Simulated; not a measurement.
Barrier of one jump, Na in Si

All numbers below come from DFT PBE, scalar-relativistic, plane waves, PAW. Run with 420 eV cutoff, 2×2×2 k-mesh, shifted by half a step, Gaussian smearing of 0.02 eV, no spin polarisation.

In a supercell of 32 host sites with charge +1, interstitial Na hops to an equivalent place, moving 2.37 Å between the relaxed ends. Climbing-image nudged elastic band at fixed cell with images 0 (start) to 2 (end), the path measured over all atoms, converged to 0.05 eV/Å; the order of the saddle wasn't checked, and the small cell leaves errors of about a tenth of an eV.

Start:

```xyz
33
Lattice="5.4701 5.4701 -5.4701 -5.4701 -5.4701 -5.4701 -5.4701 5.4701 5.4701" Properties=species:S:1:pos:R:3 pbc="T T T"
Si    1.4524    1.4525   -1.4524
Si   -1.3628   -1.3628   -6.8179
Si    1.3628    1.3628   -6.8180
Si    1.3628    6.8180   -1.3628
Si   -1.4523    1.4523    1.4523
Si   -4.1074   -1.3478   -4.1074
Si   -1.3628    1.3628   -4.1223
Si    1.3479    4.1075   -4.1075
Si   -1.4524   -1.4523   -1.4523
Si   -1.3628    6.8179    1.3628
Si   -4.0177    4.0177   -4.0176
Si   -6.8180   -1.3628   -1.3628
Si   -4.1221    1.3627   -1.3627
Si   -1.3628    4.1222   -1.3628
Si   -6.8179    1.3628    1.3629
Si   -4.1074    4.1074    1.3478
Si   -0.0001    0.0001   -2.7824
Si    2.7944    2.7945   -2.7945
Si    0.0000    0.0000   -8.1576
Si    0.0000    5.4701   -2.7350
Si   -2.7822    0.0000    0.0000
Si   -0.0001    2.7824   -0.0001
Si   -2.7350    0.0000   -5.4701
Si    0.0000    2.7351   -5.4701
Si   -2.7944   -2.7943   -2.7944
Si   -2.7350    5.4701    0.0000
Si    0.0000    8.1576    0.0001
Si   -2.7944    2.7944    2.7942
Si   -5.4701    0.0000   -2.7350
Si   -2.6757    2.6757   -2.6757
Si   -8.1575    0.0000    0.0000
Si   -5.4701    2.7350    0.0000
Na    0.0005   -0.0001    0.0000
```

Atom 33 jumps to (1.368, 1.368, 1.368) Å.

Problem. Give the energy along the band and the structure at its top.

Solution.
| image | path (Å) | E − E(0) (eV) | Na x (Å) | Na y (Å) | Na z (Å) | force on Na (eV/Å) |
| --- | --- | --- | --- | --- | --- | --- |
| 0 | 0.00 | 0.000 | 0.000 | 0.000 | 0.000 | 0.00 |
| 1 | 1.24 | 1.183 | 0.684 | 0.684 | 0.684 | 0.00 |
| 2 | 2.48 | 0.000 | 1.368 | 1.368 | 1.368 | 0.00 |

Barrier 1.18 eV. Image 1:
```xyz
33
Lattice="5.4701 5.4701 -5.4701 -5.4701 -5.4701 -5.4701 -5.4701 5.4701 5.4701" Properties=species:S:1:pos:R:3 pbc="T T T"
Si    1.4434    1.4434   -1.5272
Si   -1.4247   -1.4247   -6.7516
Si    1.3614    1.3614   -6.8278
Si    1.3483    6.8286   -1.3495
Si   -1.5272    1.4434    1.4434
Si   -4.1087   -1.3577   -4.1087
Si   -1.3495    1.3483   -4.1116
Si    1.3585    4.1206   -4.1218
Si   -1.3604   -1.3604   -1.3604
Si   -1.3495    6.8286    1.3482
Si   -4.0267    3.9429   -4.0267
Si   -6.7516   -1.4247   -1.4247
Si   -4.1116    1.3483   -1.3495
Si   -1.4247    4.1886   -1.4247
Si   -6.8278    1.3614    1.3614
Si   -4.1218    4.1206    1.3584
Si    0.0061    0.0061   -2.7449
Si    2.7923    2.7923   -2.8210
Si   -0.0758   -0.0758   -8.0455
Si    0.0091    5.4894   -2.7531
Si   -2.7449    0.0061    0.0061
Si   -0.0758    2.8948   -0.0758
Si   -2.7531    0.0091   -5.4508
Si    0.0193    2.7170   -5.4610
Si   -2.7422   -2.7422   -2.7422
Si   -2.7531    5.4894    0.0091
Si    0.0061    8.1953    0.0061
Si   -2.8210    2.7923    2.7923
Si   -5.4508    0.0091   -2.7531
Si   -2.6778    2.6491   -2.6778
Si   -8.0454   -0.0758   -0.0758
Si   -5.4610    2.7170    0.0193
Na    0.6838    0.6838    0.6838
```

Cost: 1 run of about 4.3 core-minutes, on Arm Neoverse V1 (shared hosts).